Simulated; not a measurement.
Input for the program (plane-wave DFT, PAW):

```yaml
crystal:
  lattice:
    - [-2.6561517607, 2.6561517607, 4.3250884508]
    - [2.6561517607, -2.6561517607, 4.3250884508]
    - [2.6561517607, 2.6561517607, -4.3250884508]
  atoms:
    - { symbol: Si, position: [0.0, 0.0, 0.0] }
    - { symbol: Si, position: [0.75, 0.25, 0.5] }
    - { symbol: S, position: [0.375, 0.3555734877, 0.4805734877] }
    - { symbol: S, position: [0.6444265123, 0.125, 0.0194265123] }
    - { symbol: S, position: [0.875, 0.8944265123, 0.5194265123] }
    - { symbol: S, position: [0.1055734877, 0.625, 0.9805734877] }
basis:
  ecutwfc: 500
kpoints:
  mp_grid: { grid: [6, 6, 6] }
hamiltonian:
  xc: r2scan
scf:
  occupations: { method: gaussian, width: 0.02 }
output:
  forces: true
  stress: true
  eigenvalues: true
relax:
  adjacent_minimum: "off"
  f_tol: 0.01
  max_steps: 30
  cell: { stress_tol: 0.1, fix: [volume] }
```

Run as
```bash
dft run input.yaml --threads 2 --pin off --max-ram 5120MiB --backend cpu --events-out ev --progress --plain --runs-dir out
```

Method: DFT r2SCAN, scalar-relativistic, plane waves, PAW.

From the run's log, abridged:

```
Pseudopotentials: kind: paw
Pseudopotential: Si, paw, valence charge 4, recommended cutoff 500 eV (meta_gga)
Pseudopotential: S, paw, valence charge 6, recommended cutoff 500 eV (meta_gga)
Functional definition: r2SCAN
Crystal: 6 atoms, lattice volume = 122.056 Å³
Basis set: ecut = 500 eV, 3095 PW (Γ), exchange–correlation on 180×180×180 points (64 copies of the dense FFT grid, shifted against one another)
Bands: 22, of which v1, the nominal top of the filled ones, is band 16 counted from 1 (15 counted from 0)
Symmetry: 8 space group operations
Space group: I-42d (ITA 122), of the structure as read, at distance tolerance 5.0e-5 Å
k-points: 30 of 216 (time reversal used)
Initial density: superposition of atomic densities (neutral atoms: chi_scale 0, normalization atom), corrected by the library's trained network
Initial wavefunctions: pseudopotential atomic-orbital guess
Functional: x = r2scan, c = r2scan; τ floored in thin density (d = 2e-4 eV/Å³)
SCF iter   1: F=—  HF=-4905.634439 eV  |F-HF|=—  |Δ(HF+E_count)|=         —  Δρ=5.13e-3  dr2=3.85e-2  dr2_τ=9.36e-2  ethr=1.77e-3  ⟨swp⟩=8.5  Hψ=4431  notcnv=0
SCF iter   2: F=—  HF=-4905.696536 eV  |F-HF|=—  |Δ(HF+E_count)|=   6.21e-2  Δρ=2.76e-3  dr2=6.08e-3  dr2_τ=1.62e-4  ethr=1.20e-4  ⟨swp⟩=2.6  Hψ=1468  notcnv=0  defer=50
SCF iter   3: F=—  HF=-4905.694774 eV  |F-HF|=—  |Δ(HF+E_count)|=   1.76e-3  Δρ=9.18e-4  dr2=9.33e-4  dr2_τ=4.97e-5  ethr=1.90e-5  ⟨swp⟩=2.5  Hψ=1135  notcnv=0  defer=50
SCF iter   4: F=—  HF=-4905.694697 eV  |F-HF|=—  |Δ(HF+E_count)|=   7.74e-5  Δρ=2.04e-4  dr2=4.01e-5  dr2_τ=1.37e-6  ethr=2.92e-6  ⟨swp⟩=2.0  Hψ=963  notcnv=0  defer=50
SCF iter   5: F=—  HF=-4905.694740 eV  |F-HF|=—  |Δ(HF+E_count)|=   4.35e-5  Δρ=6.49e-5  dr2=4.68e-6  dr2_τ=3.05e-7  ethr=1.25e-7  ⟨swp⟩=2.0  Hψ=1027  notcnv=0  defer=50
SCF iter   6: F=—  HF=-4905.694741 eV  |F-HF|=—  |Δ(HF+E_count)|=   4.14e-7  Δρ=1.41e-5  dr2=2.26e-7  dr2_τ=2.24e-9  ethr=1.46e-8  ⟨swp⟩=2.7  Hψ=1132  notcnv=0  defer=50
SCF iter   7: F=-4905.694741 eV  HF=-4905.694741 eV  |F-HF|=7.12e-10  |Δ(HF+E_count)|=   9.10e-8  Δρ=2.03e-6  dr2=2.79e-9  dr2_τ=1.61e-10  ethr=3.13e-10  ⟨swp⟩=11.1  Hψ=3462  notcnv=0
SCF 1 converged in 7 iterations: F = -4905.694741 eV  dr2 = 2.79e-9
relax step   1: F+E_penalty+E_count = -4905.69474085 eV  Δ(F+E_penalty+E_count) = +0.000e0 eV  max|allowed force component| = 3.938e-1 eV/Å  Δτ_max = 0.0000 Å  P = +5.281 GPa  Ω = 122.056 Å³  fix = [volume]  reactions: volume +5.281 GPa (7 SCF iters, dr2 threshold 1.00e-7 eV, accepted)
Basis set: ecut = 500 eV, 3119 PW (Γ), exchange–correlation on 180×180×180 points (64 copies of the dense FFT grid, shifted against one another)
Initial density: handed on by an earlier stage of this run
Initial wavefunctions: those handed on with the density
SCF iter   1: F=—  HF=-4905.716284 eV  |F-HF|=—  |Δ(HF+E_count)|=         —  Δρ=1.88e-3  dr2=3.91e-3  dr2_τ=1.13e-2  ethr=1.02e-5  ⟨swp⟩=3.0  Hψ=4723  notcnv=0
SCF iter   2: F=—  HF=-4905.717614 eV  |F-HF|=—  |Δ(HF+E_count)|=   1.33e-3  Δρ=8.85e-4  dr2=5.69e-4  dr2_τ=2.32e-5  ethr=1.02e-5  ⟨swp⟩=3.0  Hψ=1378  notcnv=0
SCF iter   3: F=—  HF=-4905.717694 eV  |F-HF|=—  |Δ(HF+E_count)|=   8.07e-5  Δρ=4.31e-4  dr2=1.08e-4  dr2_τ=7.35e-6  ethr=1.78e-6  ⟨swp⟩=2.8  Hψ=1154  notcnv=0
SCF iter   4: F=—  HF=-4905.717735 eV  |F-HF|=—  |Δ(HF+E_count)|=   4.06e-5  Δρ=5.66e-5  dr2=1.68e-6  dr2_τ=7.69e-8  ethr=3.39e-7  ⟨swp⟩=2.4  Hψ=1162  notcnv=0
SCF iter   5: F=-4905.717736 eV  HF=-4905.717736 eV  |F-HF|=2.73e-8  |Δ(HF+E_count)|=   1.34e-6  Δρ=7.80e-6  dr2=3.30e-8  dr2_τ=1.62e-9  ethr=1.87e-9  ⟨swp⟩=7.1  Hψ=3320  notcnv=0
SCF 2 converged in 5 iterations: F = -4905.717736 eV  dr2 = 3.30e-8
relax step   2: F+E_penalty+E_count = -4905.71773637 eV  Δ(F+E_penalty+E_count) = -2.300e-2 eV  max|allowed force component| = 4.639e-2 eV/Å  Δτ_max = 0.0269 Å  P = +3.626 GPa  Ω = 122.056 Å³  energy of the carried Pulay correction = -1.902e-18 eV  fix = [volume]  reactions: volume +3.626 GPa (5 SCF iters, dr2 threshold 6.00e-7 eV, accepted)
SCF iter   1: F=—  HF=-4905.718580 eV  |F-HF|=—  |Δ(HF+E_count)|=         —  Δρ=5.16e-4  dr2=2.59e-4  dr2_τ=5.84e-4  ethr=7.83e-7  ⟨swp⟩=3.0  Hψ=4582  notcnv=0
SCF iter   2: F=—  HF=-4905.718878 eV  |F-HF|=—  |Δ(HF+E_count)|=   2.99e-4  Δρ=2.50e-4  dr2=4.45e-5  dr2_τ=1.45e-6  ethr=7.83e-7  ⟨swp⟩=2.0  Hψ=1297  notcnv=0
SCF iter   3: F=—  HF=-4905.718938 eV  |F-HF|=—  |Δ(HF+E_count)|=   5.98e-5  Δρ=1.21e-4  dr2=8.82e-6  dr2_τ=4.36e-7  ethr=1.39e-7  ⟨swp⟩=2.9  Hψ=1160  notcnv=0
SCF iter   4: F=-4905.718944 eV  HF=-4905.718944 eV  |F-HF|=1.07e-7  |Δ(HF+E_count)|=   5.56e-6  Δρ=1.39e-5  dr2=1.12e-7  dr2_τ=3.35e-9  ethr=4.20e-10  ⟨swp⟩=5.1  Hψ=3856  notcnv=0
SCF 3 converged in 4 iterations: F = -4905.718944 eV  dr2 = 1.12e-7
relax step   3: F+E_penalty+E_count = -4905.71894389 eV  Δ(F+E_penalty+E_count) = -1.208e-3 eV  max|allowed force component| = 4.375e-3 eV/Å  Δτ_max = 0.0059 Å  P = +3.342 GPa  Ω = 122.056 Å³  energy of the carried Pulay correction = +7.610e-18 eV  fix = [volume]  reactions: volume +3.342 GPa (4 SCF iters, dr2 threshold 1.35e-7 eV, accepted)
Basis set: ecut = 500 eV, 3121 PW (Γ), exchange–correlation on 180×180×180 points (64 copies of the dense FFT grid, shifted against one another)
SCF iter   1: F=—  HF=-4905.719205 eV  |F-HF|=—  |Δ(HF+E_count)|=         —  Δρ=6.17e-4  dr2=3.36e-4  dr2_τ=3.96e-4  ethr=1.02e-6  ⟨swp⟩=3.0  Hψ=4602  notcnv=0
SCF iter   2: F=—  HF=-4905.719589 eV  |F-HF|=—  |Δ(HF+E_count)|=   3.84e-4  Δρ=3.06e-4  dr2=6.92e-5  dr2_τ=1.37e-6  ethr=1.02e-6  ⟨swp⟩=2.0  Hψ=1271  notcnv=0
SCF iter   3: F=—  HF=-4905.719618 eV  |F-HF|=—  |Δ(HF+E_count)|=   2.90e-5  Δρ=1.14e-4  dr2=1.63e-5  dr2_τ=8.60e-7  ethr=2.16e-7  ⟨swp⟩=2.2  Hψ=1038  notcnv=0
SCF iter   4: F=—  HF=-4905.719669 eV  |F-HF|=—  |Δ(HF+E_count)|=   5.11e-5  Δρ=2.52e-5  dr2=4.00e-7  dr2_τ=7.59e-9  ethr=5.08e-8  ⟨swp⟩=2.0  Hψ=1012  notcnv=0
SCF iter   5: F=—  HF=-4905.719669 eV  |F-HF|=—  |Δ(HF+E_count)|=   3.02e-7  Δρ=6.91e-6  dr2=7.76e-8  dr2_τ=3.82e-9  ethr=1.76e-10  ⟨swp⟩=7.1  Hψ=3446  notcnv=0
SCF iter   6: F=-4905.719669 eV  HF=-4905.719669 eV  |F-HF|=5.22e-9  |Δ(HF+E_count)|=   1.10e-8  Δρ=1.68e-6  dr2=2.87e-9  dr2_τ=1.77e-10  ethr=1.76e-10  ⟨swp⟩=5.0  Hψ=2304  notcnv=0
SCF 4 converged in 6 iterations: F = -4905.719669 eV  dr2 = 2.87e-9
relax step   4: F+E_penalty+E_count = -4905.71966919 eV  Δ(F+E_penalty+E_count) = -7.253e-4 eV  max|allowed force component| = 1.593e-2 eV/Å  Δτ_max = 0.0043 Å  P = +3.203 GPa  Ω = 122.056 Å³  energy of the carried Pulay correction = +7.610e-18 eV  fix = [volume]  reactions: volume +3.203 GPa (6 SCF iters, dr2 threshold 5.63e-8 eV, accepted)
Basis set: ecut = 500 eV, 3105 PW (Γ), exchange–correlation on 180×180×180 points (64 copies of the dense FFT grid, shifted against one another)
SCF iter   1: F=—  HF=-4905.719696 eV  |F-HF|=—  |Δ(HF+E_count)|=         —  Δρ=2.28e-4  dr2=4.51e-5  dr2_τ=1.96e-5  ethr=1.17e-7  ⟨swp⟩=3.0  Hψ=4477  notcnv=0
SCF iter   2: F=—  HF=-4905.719739 eV  |F-HF|=—  |Δ(HF+E_count)|=   4.22e-5  Δρ=1.13e-4  dr2=1.02e-5  dr2_τ=1.11e-7  ethr=1.17e-7  ⟨swp⟩=2.3  Hψ=1074  notcnv=0
SCF iter   3: F=—  HF=-4905.719791 eV  |F-HF|=—  |Δ(HF+E_count)|=   5.19e-5  Δρ=2.99e-5  dr2=1.86e-6  dr2_τ=8.29e-8  ethr=3.17e-8  ⟨swp⟩=2.0  Hψ=1107  notcnv=0
SCF iter   4: F=—  HF=-4905.719790 eV  |F-HF|=—  |Δ(HF+E_count)|=   3.26e-7  Δρ=1.13e-5  dr2=7.87e-8  dr2_τ=1.77e-9  ethr=5.82e-9  ⟨swp⟩=2.0  Hψ=1006  notcnv=0
SCF iter   5: F=-4905.719790 eV  HF=-4905.719790 eV  |F-HF|=3.64e-9  |Δ(HF+E_count)|=   6.36e-8  Δρ=2.61e-6  dr2=1.18e-8  dr2_τ=5.95e-10  ethr=4.95e-11  ⟨swp⟩=6.0  Hψ=3015  notcnv=0
SCF 5 converged in 5 iterations: F = -4905.719790 eV  dr2 = 1.18e-8
relax step   5: F+E_penalty+E_count = -4905.71979031 eV  Δ(F+E_penalty+E_count) = -1.211e-4 eV  max|allowed force component| = 2.522e-4 eV/Å  Δτ_max = 0.0002 Å  P = +3.239 GPa  Ω = 122.056 Å³  energy of the carried Pulay correction = -1.902e-18 eV  fix = [volume]  reactions: volume +3.239 GPa (5 SCF iters, dr2 threshold 1.59e-8 eV, accepted)
Initial wavefunctions: pseudopotential atomic-orbital guess (no wavefunctions were taken with the density)
SCF iter   1: F=—  HF=-4905.719758 eV  |F-HF|=—  |Δ(HF+E_count)|=         —  Δρ=1.46e-5  dr2=3.13e-8  dr2_τ=7.94e-8  ethr=1.28e-6  ⟨swp⟩=3.1  Hψ=6019  notcnv=0
SCF iter   2: F=—  HF=-4905.719806 eV  |F-HF|=—  |Δ(HF+E_count)|=   4.78e-5  Δρ=7.54e-6  dr2=1.21e-8  dr2_τ=8.62e-9  ethr=9.78e-11  ⟨swp⟩=3.2  Hψ=1565  notcnv=0
SCF iter   3: F=—  HF=-4905.719806 eV  |F-HF|=—  |Δ(HF+E_count)|=   6.19e-8  Δρ=3.65e-6  dr2=1.89e-9  dr2_τ=2.07e-9  ethr=3.77e-11  ⟨swp⟩=2.0  Hψ=1030  notcnv=0
SCF iter   4: F=-4905.719806 eV  HF=-4905.719806 eV  |F-HF|=6.91e-11  |Δ(HF+E_count)|=   2.09e-8  Δρ=4.93e-7  dr2=2.17e-10  dr2_τ=2.73e-11  ethr=1.00e-12  ⟨swp⟩=3.9  Hψ=3137  notcnv=0
SCF 6 converged in 4 iterations: F = -4905.719806 eV  dr2 = 2.17e-10
SCF converged after 4 iterations
Free energy (F): -4905.719806 eV
Harris-Foulkes:  -4905.719806 eV  (|F-HF|=6.91e-11)
Internal energy: -4905.719806 eV  (E = F + TS)
E sigma→0 (E₀):  -4905.719806 eV
Fermi energy:    5.965482 eV
--- Per-component energies (eV) ---
  E_band       = -38.805675
  E_kinetic    = 515.881889
  E_local      = -604.899839  (includes V_loc(G=0)·N_el)
  E_nonlocal   = 161.363336
  E_hartree    = 187.015706
  E_xc         = -472.613263
  E_vxc        = -482.101682  (∫ρ·V_xc dr)
  E_paw        = -3477.025119  (= ΣΔE_a)
  E_vpaw       = -25.505875  (= ΣTr[D̂ρ^β])
  E_aug_tail   = 0.000012  (compensation charges beyond the density's cutoff)
  E_vtau       = 22.425217  (kinetic-family band-sum trace: ∫τ·v_τ [+ j·A + Jᵃ·Aᵃ] dr)
  E_ewald      = -1214.850595
  E_core_change = -0.591933  (= ΣΔE_core)
  E_smearing   =  0.000000  (= −TS)
--- Forces (eV/Å), atoms counted from 1 ---
  atom   1  Si     0.00000000     0.00000000     0.00000000
  atom   2  Si     0.00000000     0.00000000     0.00000000
  atom   3  S     -0.00023124     0.00000000     0.00000000
  atom   4  S      0.00000000     0.00023124     0.00000000
  atom   5  S      0.00023124     0.00000000     0.00000000
  atom   6  S      0.00000000    -0.00023124     0.00000000
--- Stress (GPa, compression-positive) ---
        3.234553       0.000000       0.000000
        0.000000       3.234553       0.000000
        0.000000       0.000000       3.247165
  P = ⅓ Tr σ = 3.2388 GPa (32.388 kbar)
--- Band table (eV; the first three rows and the last of 30) ---
  k-point 0: bands = ["-10.7804", "-8.0986", "-8.0986", "-7.6107", "-4.2945", "-0.6974", "-0.6974", "-0.2370", "0.0147", "0.7555", "2.0925", "2.7179", "2.7179", "4.0250", "4.0250", "4.3196", "7.4891", "8.7822", "9.4185", "10.5104", "10.5104", "10.9509"]
  k-point 1: bands = ["-10.6101", "-8.3367", "-8.1741", "-7.7007", "-4.0612", "-1.4272", "-0.6118", "0.2381", "0.6433", "0.6544", "2.4068", "2.7252", "2.7674", "3.4881", "3.9535", "3.9882", "7.9368", "9.4011", "9.6294", "10.3564", "10.5210", "11.3183"]
  k-point 2: bands = ["-10.1388", "-8.8555", "-8.2855", "-7.9756", "-3.5320", "-2.2062", "-0.2382", "0.4528", "0.5160", "1.6076", "1.9476", "2.8604", "3.1502", "3.3914", "3.9517", "3.9972", "8.4842", "9.1780", "9.7490", "9.9979", "10.6973", "10.8105"]
  k-point 29: bands = ["-9.5892", "-9.5892", "-8.2006", "-8.2006", "-2.4902", "-2.4902", "0.1635", "0.1635", "1.6955", "1.6955", "2.3788", "2.3788", "2.5218", "2.5218", "4.0700", "4.0700", "8.0420", "8.0420", "8.0998", "8.0998", "10.7787", "10.7787"]
--- Relaxed structure (5 steps of the walk, 5 accepted, 1 SCFs on fresh bases) ---
  F+E_penalty+E_count = -4905.71980622 eV   max|allowed force component| = 2.312e-4 eV/Å   (the final SCF, on the basis selected at the relaxed cell)
  cell:  # Å, volume = 122.0565 Å³
    - [-2.63264817, 2.63264817, 4.40265966]
    - [2.63264817, -2.63264817, 4.40265966]
    - [2.63264817, 2.63264817, -4.40265966]
  atoms:
    - { symbol: Si, position: [0.0, 0.0, 0.0] }
    - { symbol: Si, position: [0.75, 0.25000000, 0.5] }
    - { symbol: S, position: [0.375, 0.36259529, 0.48759529] }
    - { symbol: S, position: [0.63740470, 0.125, 0.01240470] }
    - { symbol: S, position: [0.875, 0.88740470, 0.51240470] }
    - { symbol: S, position: [0.11259529, 0.625, 0.98759529] }
```

The relaxation met its thresholds.

It took 37 s on 2 threads of Oxide Virtual Turin-like Processor (Zen 5) (shared host), peak memory 0.79 GiB.